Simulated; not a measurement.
# Several inputs for KRb₂ScF₆

Cell: a refined structure from the COD.

Space group P2_1/c (No. 14); a = 6.3630, b = 6.3490, c = 11.0074 Å, β = 125.21°.

| site | Wyckoff | site symmetry | x | y | z |
| --- | --- | --- | --- | --- | --- |
| K | 2d | -1 | 0.5000 | 0.0000 | 0.5000 |
| Rb | 4e | 1 | 0.7550 | 0.9790 | 0.2510 |
| Sc | 2a | -1 | 0.0000 | 0.0000 | 0.0000 |
| F9 | 4e | 1 | 0.2790 | 0.0110 | 0.2210 |
| F13 | 4e | 1 | 0.7770 | 0.1890 | 0.0290 |
| F17 | 4e | 1 | 0.1530 | 0.2560 | 0.9690 |

One atom of each set is listed.

Reference run. All values are calculated (DFT, PBE, plane waves and PAW, scalar-relativistic, 420 eV cutoff, Γ-centred 4×3×3 k-points, Fermi–Dirac smearing 0.02 eV), not measured.

It gives V_zz (10²¹ V/m²) Rb 2.09 (η 0.90), F17 1.87 (η 0.29), K 0.33 (η 0.18), among others. Each of these runs changes the input as listed (caps on SCF iterations aside):

A. crystal.symmetry: not typed → {detect: false}
B. scf.occupations: {method: fermi_dirac, width: 0.02} → not typed

Problem. How does each run end, and how far do the gradients move?

Solution. 

| run | Rb V_zz (η) | F17 V_zz (η) | K V_zz (η) | largest change of a gradient tensor, all atoms | note |
| --- | --- | --- | --- | --- | --- |
| A | 2.09 (0.90) | 1.87 (0.29) | 0.33 (0.18) | 0.00 | converged |
| B | – | – | – | – | refused: `scf.occupations.method` is required: fixed only where the cell keeps a band gap throughout the run |

Run A, the only one that finished, moves no gradient tensor by more than 0.01. Run B holds no occupation method.

On the reference run: Without spin–orbit coupling (the program notes it for Rb) the gradients can shift by some per cent, and by up to a factor of two, as the program warns.
